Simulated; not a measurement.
# Ti2C (R-3m): a series of runs, part 2 of 2

Earlier steps stand in the parts before.

## Step 3: Single point, r2SCAN, 12.40 Å³/atom (volume scaled by 0.94)

input.yaml

```yaml
crystal:
  lattice:
    - [1.5092465358, 0.8713638937, 4.7155020782]
    - [-1.5092465358, 0.8713638937, 4.7155020782]
    - [0.0, -1.7427277875, 4.7155020782]
  atoms:
    - { symbol: Ti, position: [0.75450217, 0.75450217, 0.75450217] }
    - { symbol: Ti, position: [0.24549783, 0.24549783, 0.24549783] }
    - { symbol: C, position: [0.5, 0.5, 0.5] }
hamiltonian:
  xc: r2scan
  pseudopotentials: { kind: paw }
kpoints:
  mp_grid: { grid: [10, 10, 10] }
scf:
  occupations: { method: fermi_dirac, width: 0.05 }
output:
  forces: true
  stress: true
  eigenvalues: true
  write_density: true
  write_potential: true
  elf: true
  volumetric_format: npy
```

Potentials or basis: built-in PAW.

On the command line:

```bash
$ dft run input.yaml --threads 2 --pin off --max-ram 5632MiB --backend cpu --events-out ev --progress --plain --runs-dir out
```

The log of the run:

```text
Warning: RAYON_NUM_THREADS=2 ignored (pool sized by the plan → 2); use --threads N
basis.fft_grid_basis auto: the FFT boxes are laid along the combinations [[1, -1, 0], [0, 1, 0], [0, -1, 1]] of the cell's own vectors, 3.018, 5.027 and 3.018 Å long. The dense box has 24×40×24 points. Along the cell's own vectors, as sized, it would have 40×40×40, 2.78 times as many. Of the 12 symmetry operations that the crystal satisfies within crystal.symmetry.tolerance (time reversal apart; of a slab, those that keep its plane) the dense box along the cell's own vectors carries 12, and the one as laid loses 8 of those. basis.fft_grid_basis: typed keeps the cell's own vectors: state it where this run's energies or levels are differenced outside the engine with another run's, or held beside a run that keeps those vectors. Those combinations have planes normal to reciprocal vector 3, as the cell's own vectors have. Each planar average written beside output.write_density, output.write_potential has a row for each plane of the box: 24. The volumetric files lie along those combinations, not along the cell's own vectors: a cube or XSF file states them, and fields.json those of NumPy files.
Engine: dft, aarch64-unknown-linux-gnu
Pseudopotentials: kind: paw
Pseudopotential: Ti, paw, valence charge 12, recommended cutoff 500 eV (meta_gga), Ti.paw
Pseudopotential: C, paw, valence charge 4, recommended cutoff 500 eV (meta_gga), C.paw
Functional definition: r2SCAN
  parameter k0 = 0.174
  parameter k1 = 0.065
  parameter a1 = 4.9479
  exchange = r2scan_x(k0 = k0, k1 = k1, a1 = a1)
  correlation = r2scan_c
Crystal: 3 atoms, lattice volume = 37.208 Å³
Basis set: ecut = 500 eV, 965 PW (Γ), FFT grids on a1−a2, a2, −a2+a3, exchange–correlation on 96×160×96 points (64 copies of the dense FFT grid, shifted against one another)
Bands: 18, of which v1, the nominal top of the filled ones, is band 14 counted from 1 (13 counted from 0)
Symmetry: 12 space group operations
Space group: R-3m (ITA 166), of the structure as read, at distance tolerance 3.3e-5 Å
k-points: 116 of 1000
Non-local potential: Ti, projectors of the file, l = 0: 3, l = 1: 2, l = 2: 3, l = 3: 1
Non-local potential: C, projectors of the file, l = 0: 2, l = 1: 2, l = 2: 1
PAW form: soft (Blöchl's): semilocal exchange-correlation on the pseudo side does not see the compensation charge
PAW frozen core: Ti, regenerated for the run's functional (the file was generated under x = pbe(κ = 0.804, μ = 0.2195149727645171), c = pbe(β = 0.06672455060314922))
PAW frozen core: C, regenerated for the run's functional (the file was generated under x = pbe(κ = 0.804, μ = 0.2195149727645171), c = pbe(β = 0.06672455060314922))
PAW one-centre angular grid: Ti, 590 points (default); XC on 160 Gauss nodes
PAW one-centre angular grid: C, 302 points (default); XC on 239 of its mesh's 2573 points in the sphere
Initial density: superposition of atomic densities (neutral atoms: chi_scale 0, normalization atom), corrected by the library's trained network
Initial wavefunctions: pseudopotential atomic-orbital guess
Functional: x = r2scan, c = r2scan; τ floored in thin density (d = 2e-4 eV/Å³)
SCF iter   1: F=—  HF=-5262.497419 eV  |F-HF|=—  |Δ(HF+E_count)|=         —  Δρ=1.74e-2  dr2=1.27e-1  dr2_τ=2.00e-1  ethr=1.77e-3  ⟨swp⟩=4.3  Hψ=8231  notcnv=0
preconditioner: auto → Kerker (q_TF=auto, 2.602 Å⁻¹)  [metal: Δε(μ)=0.054 eV  Ē_g=6.188 eV  σ=0.050 eV  W_gap=0.26  n_scr=14 (ndim 8)  ℏωp=21.1 eV  f_vac=0.000  D(μ)=1.82/eV (n_scr^D=16)]
SCF iter   2: F=—  HF=-5262.554490 eV  |F-HF|=—  |Δ(HF+E_count)|=   5.71e-2  Δρ=5.82e-3  dr2=1.25e-2  dr2_τ=1.77e-3  ethr=4.54e-4  ⟨swp⟩=2.7  Hψ=4730  notcnv=0
SCF iter   3: F=—  HF=-5262.554839 eV  |F-HF|=—  |Δ(HF+E_count)|=   3.49e-4  Δρ=2.80e-3  dr2=2.04e-3  dr2_τ=1.56e-4  ethr=4.47e-5  ⟨swp⟩=2.0  Hψ=3097  notcnv=0
SCF iter   4: F=—  HF=-5262.555604 eV  |F-HF|=—  |Δ(HF+E_count)|=   7.65e-4  Δρ=6.52e-4  dr2=2.77e-4  dr2_τ=2.17e-5  ethr=7.30e-6  ⟨swp⟩=2.1  Hψ=3247  notcnv=0
SCF iter   5: F=—  HF=-5262.555599 eV  |F-HF|=—  |Δ(HF+E_count)|=   5.04e-6  Δρ=1.90e-4  dr2=1.58e-5  dr2_τ=5.20e-7  ethr=9.88e-7  ⟨swp⟩=2.0  Hψ=2725  notcnv=0
SCF iter   6: F=—  HF=-5262.555608 eV  |F-HF|=—  |Δ(HF+E_count)|=   9.60e-6  Δρ=4.76e-5  dr2=6.60e-7  dr2_τ=3.17e-8  ethr=5.63e-8  ⟨swp⟩=2.0  Hψ=2777  notcnv=0
SCF iter   7: F=-5262.555609 eV  HF=-5262.555609 eV  |F-HF|=7.13e-9  |Δ(HF+E_count)|=   4.90e-7  Δρ=1.27e-5  dr2=6.42e-8  dr2_τ=2.13e-9  ethr=3.57e-10  ⟨swp⟩=8.9  Hψ=13476  notcnv=0
SCF 1 converged in 7 iterations: F = -5262.555609 eV  dr2 = 6.42e-8
SCF converged after 7 iterations
Free energy (F): -5262.555609 eV
Harris-Foulkes:  -5262.555609 eV  (|F-HF|=7.13e-9)
Internal energy: -5262.539975 eV  (E = F + TS)
E sigma→0 (E₀):  -5262.547792 eV
Entropy (-TS):   -0.015633 eV (-5.211 meV/atom)
Fermi energy:    14.373816 eV
--- Per-component energies (eV) ---
  E_band       = -293.879842
  E_kinetic    = 641.289032
  E_local      = -1694.028791  (includes V_loc(G=0)·N_el)
  E_nonlocal   = 38.683800
  E_hartree    = 700.037918
  E_xc         = -236.737183
  E_vxc        = -335.960784  (∫ρ·V_xc dr)
  E_paw        = -2213.626388  (= ΣΔE_a)
  E_vpaw       = -365.773367  (= ΣTr[D̂ρ^β])
  E_aug_tail   = 0.000198  (compensation charges beyond the density's cutoff)
  E_vtau       = 21.838139  (kinetic-family band-sum trace: ∫τ·v_τ [+ j·A + Jᵃ·Aᵃ] dr)
  E_ewald      = -2497.626873
  E_core_change = -0.531688  (= ΣΔE_core)
  E_smearing   = -0.015633  (= −TS)
  E_closure    = -0.000000  (closes the sum)
  Σ components = -5262.555609   (vs F -5262.555609, Δ=0.00e0)
--- Forces (eV/Å), atoms counted from 1 ---
  atom   1  Ti     0.00000000     0.00000000    -0.66019414
  atom   2  Ti     0.00000000    -0.00000000     0.66019414
  atom   3  C      0.00000000     0.00000000    -0.00000000
  max |Σ_I F_I| component: 1.11e-16 eV/Å
--- Stress (GPa, compression-positive) ---
       12.946528       0.000000       0.000000
        0.000000      12.946528       0.000000
        0.000000       0.000000      12.753908
  P = ⅓ Tr σ = 12.8823 GPa (128.823 kbar)
--- Band table (eV; the first three rows and the last of 116) ---
  k-point 0: bands = ["-44.6724", "-44.5373", "-20.2810", "-19.6431", "-19.6431", "-19.5625", "-19.5516", "-19.5516", "1.9269", "8.9760", "11.4277", "11.4277", "12.0312", "14.9547", "14.9547", "15.5770", "16.5414", "16.5414"]
  k-point 1: bands = ["-44.6636", "-44.5349", "-20.2592", "-19.6861", "-19.6531", "-19.5941", "-19.5707", "-19.5605", "2.0787", "9.1751", "10.8503", "11.4676", "12.4585", "14.7581", "15.0719", "15.6497", "16.1375", "16.5752"]
  k-point 2: bands = ["-44.6395", "-44.5295", "-20.1992", "-19.7956", "-19.7013", "-19.6792", "-19.5998", "-19.5839", "2.4727", "9.7066", "10.1676", "11.5441", "12.6731", "14.2547", "15.3840", "15.3974", "15.9541", "16.7696"]
  k-point 115: bands = ["-44.6350", "-44.5754", "-20.0588", "-19.7993", "-19.6140", "-19.6140", "-19.5811", "-19.5811", "2.2319", "8.0995", "11.5942", "11.5942", "13.3152", "14.5684", "15.3624", "15.3624", "16.3389", "16.3389"]
```

v_z.tsv:

```text
# z_ang	v_es[eV]	v_tot[eV]
# format = dft-planar-average/11
# xc	r2scan
# density_cutoff_ev	2000
# datasets	Ti=:simpson_from_first_knot:soft:shift=0	C=:simpson_from_first_knot:soft:shift=0
# lattice	1.509246536	0.871363894	4.715502078
# lattice	-1.509246536	0.871363894	4.715502078
# lattice	0.000000000	-1.742727787	4.715502078
# sites	3
# site	22	0.000000000	-0.000000000	10.673569652
# site	22	0.000000000	-0.000000000	3.472936583
# site	6	0.000000000	-0.000000000	7.073253117
0.000000	8.093145e0	-3.093821e0
0.209468	8.115309e0	-3.175432e0
0.418936	8.150121e0	-3.432417e0
0.628404	8.116756e0	-3.806782e0
0.837872	7.946334e0	-4.298265e0
1.047340	7.660354e0	-4.923603e0
[... 16 lines left out ...]
4.608296	8.150121e0	-3.432417e0
4.817764	8.115309e0	-3.175432e0
```

Wall time 7.8 s (2 threads of Arm Neoverse V1, shared host); peak memory 0.47 GiB.

What came out:

| Quantity | Value |
| --- | --- |
| Free energy | -5262.5556 eV |
| Pressure | 12.9 GPa |
| Largest force | 0.660 eV/Å |
| Band gap on the k mesh | none (metal or under the smearing width) |

Caveat: the PAW data sets come from PBE, with cores solved anew for the run's functional, which leaves a small shift of forces and pressure.

## Step 4: Single point, r2SCAN, 12.67 Å³/atom (volume scaled by 0.96)

input.yaml, as its differences from that of step 3:

```diff
@@ -2,5 +2,5 @@
   lattice:
-    - [1.5092465358, 0.8713638937, 4.7155020782]
-    - [-1.5092465358, 0.8713638937, 4.7155020782]
-    - [0.0, -1.7427277875, 4.7155020782]
+    - [1.5198753828, 0.8775004613, 4.7487109334]
+    - [-1.5198753828, 0.8775004613, 4.7487109334]
+    - [0.0, -1.7550009228, 4.7487109334]
   atoms:
@@ -20,5 +20 @@
   eigenvalues: true
-  write_density: true
-  write_potential: true
-  elf: true
-  volumetric_format: npy
```

On the command line:

```bash
$ dft run input.yaml --threads 2 --pin off --max-ram 5632MiB --backend cpu --events-out ev --progress --plain --runs-dir out
```

Run time: 4.9 s. Hardware: 2 threads of Arm Neoverse V1, shared host; peak memory 0.46 GiB.

It converged, with:

- Free energy: -5262.6070 eV
- Pressure: 8.0 GPa
- Largest force: 0.397 eV/Å
- Band gap on the k mesh: none (metal or under the smearing width)

Caveat: the PAW data sets come from PBE, with cores solved anew for the run's functional, which leaves a small shift of forces and pressure.

## Step 5: Single point, r2SCAN, 12.93 Å³/atom (volume scaled by 0.98)

input.yaml, as its differences from that of step 4:

```diff
@@ -2,5 +2,5 @@
   lattice:
-    - [1.5198753828, 0.8775004613, 4.7487109334]
-    - [-1.5198753828, 0.8775004613, 4.7487109334]
-    - [0.0, -1.7550009228, 4.7487109334]
+    - [1.5303576132, 0.8835523799, 4.7814616989]
+    - [-1.5303576132, 0.8835523799, 4.7814616989]
+    - [0.0, -1.7671047599, 4.7814616989]
   atoms:
```

On the command line:

```bash
$ dft run input.yaml --threads 2 --pin off --max-ram 5632MiB --backend cpu --events-out ev --progress --plain --runs-dir out
```

It took 5 s on 2 threads of Arm Neoverse V1, shared host; peak memory 0.46 GiB.

The run converged. Its results:

```
Free energy            : -5262.6353 eV
Pressure               : 3.6 GPa
Largest force          : 0.154 eV/Å
Band gap on the k mesh : none (metal or under the smearing width)
```

Caveat: the PAW data sets come from PBE, with cores solved anew for the run's functional, which leaves a small shift of forces and pressure.

## Step 6: Single point, r2SCAN, 13.19 Å³/atom

input.yaml, as its differences from that of step 5:

```diff
@@ -2,5 +2,5 @@
   lattice:
-    - [1.5303576132, 0.8835523799, 4.7814616989]
-    - [-1.5303576132, 0.8835523799, 4.7814616989]
-    - [0.0, -1.7671047599, 4.7814616989]
+    - [1.540698181, 0.8895225095, 4.8137698526]
+    - [-1.540698181, 0.8895225095, 4.8137698526]
+    - [0.0, -1.7790450191, 4.8137698526]
   atoms:
@@ -20 +20,5 @@
   eigenvalues: true
+  write_density: true
+  write_potential: true
+  elf: true
+  volumetric_format: npy
```

Potentials or basis: built-in PAW.

On the command line:

```bash
$ dft run input.yaml --threads 2 --pin off --max-ram 5632MiB --backend cpu --events-out ev --progress --plain --runs-dir out
```

It took 8.3 s on 2 threads of Arm Neoverse V1, shared host; peak memory 0.48 GiB.

Results (log left out):

| Item | Value |
| --- | --- |
| Free energy | -5262.6428 eV |
| Pressure | -0.4 GPa |
| Largest force | 0.071 eV/Å |
| Band gap on the k mesh | none (metal or under the smearing width) |

Caveat: the PAW data sets come from PBE, with cores solved anew for the run's functional, which leaves a small shift of forces and pressure.

## Step 7: Single point, r2SCAN, 13.46 Å³/atom (volume scaled by 1.02)

input.yaml, as its differences from that of step 6:

```diff
@@ -2,5 +2,5 @@
   lattice:
-    - [1.540698181, 0.8895225095, 4.8137698526]
-    - [-1.540698181, 0.8895225095, 4.8137698526]
-    - [0.0, -1.7790450191, 4.8137698526]
+    - [1.5509017776, 0.8954135587, 4.8456500522]
+    - [-1.5509017776, 0.8954135587, 4.8456500522]
+    - [0.0, -1.7908271176, 4.8456500522]
   atoms:
```

On the command line:

```bash
$ dft run input.yaml --threads 2 --pin off --max-ram 5632MiB --backend cpu --events-out ev --progress --plain --runs-dir out
```

It took 8.1 s on 2 threads of Arm Neoverse V1, shared host; peak memory 0.48 GiB.

Results (log left out):

- Free energy: -5262.6315 eV
- Pressure: -4.1 GPa
- Largest force: 0.279 eV/Å
- Band gap on the k mesh: none (metal or under the smearing width)

Caveat: the PAW data sets come from PBE, with cores solved anew for the run's functional, which leaves a small shift of forces and pressure.

## Step 8: Single point, r2SCAN, 13.72 Å³/atom (volume scaled by 1.04)

input.yaml, as its differences from that of step 7:

```diff
@@ -2,5 +2,5 @@
   lattice:
-    - [1.5509017776, 0.8954135587, 4.8456500522]
-    - [-1.5509017776, 0.8954135587, 4.8456500522]
-    - [0.0, -1.7908271176, 4.8456500522]
+    - [1.5609728505, 0.9012280954, 4.877116194]
+    - [-1.5609728505, 0.9012280954, 4.877116194]
+    - [0.0, -1.8024561909, 4.877116194]
   atoms:
@@ -20,5 +20 @@
   eigenvalues: true
-  write_density: true
-  write_potential: true
-  elf: true
-  volumetric_format: npy
```

On the command line:

```bash
$ dft run input.yaml --threads 2 --pin off --max-ram 5632MiB --backend cpu --events-out ev --progress --plain --runs-dir out
```

Run time: 5.2 s. Hardware: 2 threads of Arm Neoverse V1, shared host; peak memory 0.47 GiB.

It converged, with:

```
Free energy            : -5262.6031 eV
Pressure               : -7.4 GPa
Largest force          : 0.472 eV/Å
Band gap on the k mesh : none (metal or under the smearing width)
```

Caveat: the PAW data sets come from PBE, with cores solved anew for the run's functional, which leaves a small shift of forces and pressure.

## Step 9: Single point, r2SCAN, 13.99 Å³/atom (volume scaled by 1.06)

input.yaml, as its differences from that of step 8:

```diff
@@ -2,5 +2,5 @@
   lattice:
-    - [1.5609728505, 0.9012280954, 4.877116194]
-    - [-1.5609728505, 0.9012280954, 4.877116194]
-    - [0.0, -1.8024561909, 4.877116194]
+    - [1.5709156208, 0.9069685565, 4.9081814659]
+    - [-1.5709156208, 0.9069685565, 4.9081814659]
+    - [0.0, -1.8139371131, 4.9081814659]
   atoms:
@@ -20 +20,5 @@
   eigenvalues: true
+  write_density: true
+  write_potential: true
+  elf: true
+  volumetric_format: npy
```

Potentials or basis: built-in PAW.

On the command line:

```bash
$ dft run input.yaml --threads 2 --pin off --max-ram 5632MiB --backend cpu --events-out ev --progress --plain --runs-dir out
```

Run time: 8.1 s. Hardware: 2 threads of Arm Neoverse V1, shared host; peak memory 0.48 GiB.

It converged, with:

```yaml
Free_energy: -5262.5593 eV
Pressure: -10.3 GPa
Largest_force: 0.650 eV/Å
Band_gap_on_the_k_mesh: none (metal or under the smearing width)
```

Caveat: the PAW data sets come from PBE, with cores solved anew for the run's functional, which leaves a small shift of forces and pressure.

## Step 10: Equation of state, r2SCAN

Potentials or basis: built-in PAW.

No new run: the results of the series are fitted here.

Results:

```yaml
Equilibrium_volume: 13.16 Å³/atom
Bulk_modulus_at_fixed_shape_and_positions: 192 GPa
Pressure_derivative_of_the_bulk_modulus: 4.0
```

Energy against volume, from the lowest point:
```tsv
volume (Å³/atom)	energy (meV/atom)
12.403	29.08
12.667	11.96
12.931	2.51
13.194	0.00
13.458	3.78
13.722	13.24
13.986	27.86
```

Caveat: the cell was scaled at fixed shape and fractional positions, which overstates the stiffness of a crystal with free parameters, most of all of layers and chains; the PAW data sets were made with another functional, which shifts forces and pressure a little.

## Step 11: The reference run

An earlier run on the cell as given: functional PBEsol; potentials or basis built-in PAW; cutoff 420 eV (not typed: the program's choice for these potentials); k mesh 10 × 10 × 10; occupations fermi-dirac, width 0.05 eV; no spin polarisation.

- Pressure: -4.6 GPa
- Largest force: 0.188 eV/Å
- Band gap on the k mesh: none (metal or under the smearing width)

## Step 12: Summary

| task | level | cutoff (eV) | points for each segment of the path | gap on the mesh (eV) | pressure (GPa) | largest force (eV/Å) |
| --- | --- | --- | --- | --- | --- | --- |
| band structure | r2SCAN | 500 | 14 | none | -0.4 | 0.07 |
| equation of state | r2SCAN | 500 | - | - | - | - |
| single point | PBEsol | 420 | - | none | -4.6 | 0.19 |

Alike in all rows: potentials or basis built-in PAW; no spin polarisation; cell as given; k mesh 10 × 10 × 10; smearing fermi-dirac 0.05 eV.

Caveats: the PAW data sets come from PBE, with cores solved anew for the run's functional, which leaves a small shift of forces and pressure (some runs); the cell was scaled at fixed shape and fractional positions, which overstates the stiffness of a crystal with free parameters, most of all of layers and chains (some runs); the PAW data sets were made with another functional, which shifts forces and pressure a little (some runs).

Absolute energies hang on the potentials; compare differences alone.
